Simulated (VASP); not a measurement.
# MoSe2 (P6_3/mmc) in VASP: further runs, part 2 of 2

VASP 6.6.1. Earlier steps stand in the parts before.

### 4 Relaxation of cell and atoms, PBE

The input, INCAR:

```
  PREC = Accurate
  ENCUT = 680
  EDIFF = 1E-6
  ISMEAR = -1
  SIGMA = 0.05
  LREAL = False
  LASPH = True
  NELM = 80
  ALGO = Fast
  ISIF = 3
  LWAVE = False
  LCHARG = False
  GGA = PE
  IBRION = 2
  NSW = 40
  EDIFFG = -0.02
```

The input, KPOINTS:

```
regular mesh
0
Gamma
  9 9 2
```

The input, POSCAR:

```
MoSe2
1.0
    3.2880000000      0.0000000000      0.0000000000
   -1.6440000000      2.8474915276      0.0000000000
    0.0000000000      0.0000000000     12.9000000000
Mo Se
2 4
Direct
    0.6666666667      0.3333333333      0.7500000000
    0.3333333333      0.6666666667      0.2500000000
    0.6666666667      0.3333333333      0.3750000000
    0.3333333333      0.6666666667      0.8750000000
    0.6666666667      0.3333333333      0.1250000000
    0.3333333333      0.6666666667      0.6250000000
```

Potentials or basis: VASP PAW PBE potentials, release 64 (Mo_sv_GW, Se_GW).

Command:

```sh
$ cat potpaw_PBE.64/Mo_sv_GW/POTCAR potpaw_PBE.64/Se_GW/POTCAR > POTCAR
$ mpirun -np 1 vasp_std > vasp.out
```

Results (log left out):

```
Free energy                            : -41.5484 eV
Relaxed volume                         : 22.64 Å³/atom
Relaxed cell                           : a = 3.320 Å, b = 3.320 Å, c = 14.228 Å, α = 90.00°, β = 90.00°, γ = 120.00°
Space group after relaxing (to 0.05 Å) : P6_3/mmc (No. 194)
Energy gained by relaxing              : 40.5 meV/atom
Ionic steps                            : 17
Pressure after relaxing                : 0.1 GPa
Largest force after relaxing           : 0.010 eV/Å
Band gap on the k mesh                 : 1.31 eV, indirect (least direct gap 1.41 eV)
```

Forces on the atoms (eV/Å):
```
Mo   0.000  0.000  0.000
Mo   0.000  0.000  0.000
Se   0.000  0.000 -0.010
Se   0.000  0.000 -0.010
Se   0.000  0.000  0.010
Se   0.000  0.000  0.010
```

The path:
| step | energy change (eV) | largest force (eV/Å) | pressure (GPa) | volume (Å³) |
| --- | --- | --- | --- | --- |
| 1 | 0.0000 | 1.1303 | 8.19 | 120.78 |
| 2 | 0.4955 | 1.9309 | -11.26 | 139.63 |
| 3 | -0.1989 | 0.1601 | -0.30 | 126.90 |
| 4 | -0.1993 | 0.1131 | -0.01 | 126.64 |
| 5 | -0.1993 | 0.0922 | 0.14 | 126.52 |
| 6 | -0.2038 | 0.1067 | 0.22 | 126.68 |
| 7 | -0.2105 | 0.1503 | 0.48 | 127.13 |
| 8 | -0.2138 | 0.1475 | 0.38 | 127.60 |
| 9 | -0.2222 | 0.1378 | 0.06 | 128.99 |
| 10 | -0.2319 | 0.1141 | -0.58 | 131.80 |
| 11 | -0.2332 | 0.1086 | -0.65 | 132.80 |
| 12 | -0.2331 | 0.0914 | -1.00 | 134.82 |
| 13 | -0.2352 | 0.0469 | -0.79 | 135.08 |
| 14 | -0.2380 | 0.0837 | -0.11 | 135.81 |
| 15 | -0.2399 | 0.0640 | -0.07 | 135.81 |
| 16 | -0.2430 | 0.0069 | 0.03 | 135.83 |
| 17 | -0.2431 | 0.0100 | 0.06 | 135.83 |

Final structure:
```yaml
crystal:
  lattice:
    - [3.32020, 0.00000, 0.00000]
    - [-1.66010, 2.87537, 0.00000]
    - [0.00000, 0.00000, 14.22807]
  atoms:
    - { symbol: Mo, position: [0.66667, 0.33333, 0.75000] }
    - { symbol: Mo, position: [0.33333, 0.66667, 0.25000] }
    - { symbol: Se, position: [0.66667, 0.33333, 0.36739] }
    - { symbol: Se, position: [0.33333, 0.66667, 0.86739] }
    - { symbol: Se, position: [0.66667, 0.33333, 0.13261] }
    - { symbol: Se, position: [0.33333, 0.66667, 0.63261] }
```

Levels at points of the mesh, in eV from the valence-band top:
```tsv
k point	band 23	band 24	band 25	band 26	band 27	band 28	band 29	band 30
(0.00, 0.00, 0.00)	-1.26	-1.20	-0.66	0.00	2.70	2.70	2.72	2.72
(0.00, 0.00, 0.50)	-1.26	-1.26	-0.19	-0.19	2.71	2.71	2.71	2.71
```

Caveat: an odd mesh through Γ misses points on the zone boundary, where band edges often lie; this functional lacks dispersion, which binds the layers, so the pressure and a relaxed spacing across them are unreliable; the volume moved by +12 % from the deposited cell, more than functionals usually miss.

### 5 Relaxation of cell and atoms, PBE

The input, INCAR:

```
SYSTEM = MoSe2
ALGO     = Normal         ! electronic algorithm
EDIFF    = 1E-6           ! SCF threshold, eV
EDIFFG   = -0.02          ! ionic threshold
ENCUT    = 630            ! plane-wave cutoff, eV
GGA      = PE             ! functional
IBRION   = 2              ! ionic algorithm
ISIF     = 3              ! what is computed and relaxed
ISMEAR   = -1             ! smearing method
LASPH    = .TRUE.         ! aspherical terms in the spheres
LCHARG   = .FALSE.        ! write CHGCAR
LREAL    = .FALSE.        ! projectors in reciprocal space
LWAVE    = .FALSE.        ! write WAVECAR
NELM     = 100            ! most SCF steps
NSW      = 60             ! ionic steps
PREC     = Accurate       ! precision mode
SIGMA    = 0.05           ! smearing width, eV
```

The input, KPOINTS:

```
k-points
0
G
  9 9 2
  0 0 0
```

POSCAR is that of step 4.

Command:

```sh
$ cat potpaw_PBE.64/Mo_sv_GW/POTCAR potpaw_PBE.64/Se_GW/POTCAR > POTCAR
$ mpirun -np 1 vasp_std > vasp.out
```

The run converged. Its results:

```yaml
Free_energy: -41.5382 eV
Relaxed_volume: 22.38 Å³/atom
Relaxed_cell: a = 3.319 Å, b = 3.319 Å, c = 14.080 Å, α = 90.00°, β = 90.00°, γ = 120.00°
Space_group_after_relaxing_to_0.05_Å: P6_3/mmc (No. 194)
Energy_gained_by_relaxing: 38.9 meV/atom
Ionic_steps: 17
Pressure_after_relaxing: 0.1 GPa
Band_gap_on_the_k_mesh: 1.27 eV, indirect (least direct gap 1.41 eV)
```

The path:
| step | energy change (eV) | largest force (eV/Å) | pressure (GPa) | volume (Å³) |
| --- | --- | --- | --- | --- |
| 1 | 0.0000 | 1.1302 | 8.14 | 120.78 |
| 2 | 0.4965 | 1.9224 | -11.31 | 139.49 |
| 3 | -0.1964 | 0.1512 | -0.32 | 126.83 |
| 4 | -0.1969 | 0.1046 | -0.02 | 126.57 |
| 5 | -0.1969 | 0.0834 | 0.12 | 126.46 |
| 6 | -0.2011 | 0.0996 | 0.20 | 126.58 |
| 7 | -0.2057 | 0.1311 | 0.40 | 126.80 |
| 8 | -0.2061 | 0.1456 | 0.47 | 126.90 |
| 9 | -0.2089 | 0.1446 | 0.39 | 127.30 |
| 10 | -0.2160 | 0.1398 | 0.14 | 128.51 |
| 11 | -0.2254 | 0.1281 | -0.33 | 130.94 |
| 12 | -0.2282 | 0.0916 | -1.04 | 135.86 |
| 13 | -0.2295 | 0.1014 | -0.77 | 133.98 |
| 14 | -0.2323 | 0.0166 | -0.08 | 134.10 |
| 15 | -0.2324 | 0.0386 | 0.04 | 134.12 |
| 16 | -0.2331 | 0.0245 | 0.06 | 134.18 |
| 17 | -0.2335 | 0.0008 | 0.11 | 134.30 |

Final structure:
```
Mo Se
1.0
     3.31874    0.00000    0.00000
    -1.65937    2.87411    0.00000
     0.00000    0.00000   14.08013
Mo Se
2 4
Direct
  0.66667 0.33333 0.75000
  0.33333 0.66667 0.25000
  0.66667 0.33333 0.36860
  0.33333 0.66667 0.86860
  0.66667 0.33333 0.13140
  0.33333 0.66667 0.63140
```

Levels at points of the mesh, in eV from the valence-band top:
```
           k point  band 23  band 24  band 25  band 26  band 27  band 28  band 29  band 30
(0.00, 0.00, 0.00)    -1.28    -1.17    -0.70     0.00     2.68     2.68     2.70     2.70
(0.00, 0.00, 0.50)    -1.29    -1.29    -0.20    -0.20     2.69     2.69     2.69     2.69
```

Caveat: an odd mesh through Γ misses points on the zone boundary, where band edges often lie; this functional lacks dispersion, which binds the layers, so the pressure and a relaxed spacing across them are unreliable; the volume moved by +11 % from the deposited cell, more than functionals usually miss. Zero-point motion and thermal expansion aren't in these numbers.

### 6 The runs side by side

| task | potentials or basis | cell | cutoff (eV) | smearing | gap on the mesh (eV) | pressure (GPa) | relaxed volume (Å³/atom) | largest force (eV/Å) |
| --- | --- | --- | --- | --- | --- | --- | --- | --- |
| single point | VASP PAW PBE potentials, release 64 (Mo_sv, Se) | as given | 520 | gaussian 0.015 eV | 0.88 | 8.3 | - | 1.15 |
| relaxation of cell and atoms | VASP PAW PBE potentials, release 64 (Mo, Se) | relaxed | 580 | fermi-dirac 0.05 eV | 1.38 | 0.0 | 23.06 | 0.01 |
| relaxation of cell and atoms | VASP PAW PBE potentials, release 64 (Mo_sv_GW, Se_GW) | relaxed | 680 | fermi-dirac 0.05 eV | 1.31 | 0.1 | 22.64 | 0.01 |
| relaxation of cell and atoms | VASP PAW PBE potentials, release 64 (Mo_sv_GW, Se_GW) | relaxed | 630 | fermi-dirac 0.05 eV | 1.27 | 0.1 | 22.38 | - |

Alike in all rows: level PBE; no spin polarisation; k mesh 9 × 9 × 2.

Caveats: an odd mesh through Γ misses points on the zone boundary, where band edges often lie; this functional lacks dispersion, which binds the layers, so the pressure and a relaxed spacing across them are unreliable; the cell's inner coordinates are idealised or old, which leaves forces on the atoms (some runs); the volume moved by +15 % from the deposited cell, more than functionals usually miss (some runs); the volume moved by +12 % from the deposited cell, more than functionals usually miss (some runs); the volume moved by +11 % from the deposited cell, more than functionals usually miss (some runs).

Total energies depend on the potentials used, so only differences within one code and one set of settings carry meaning.
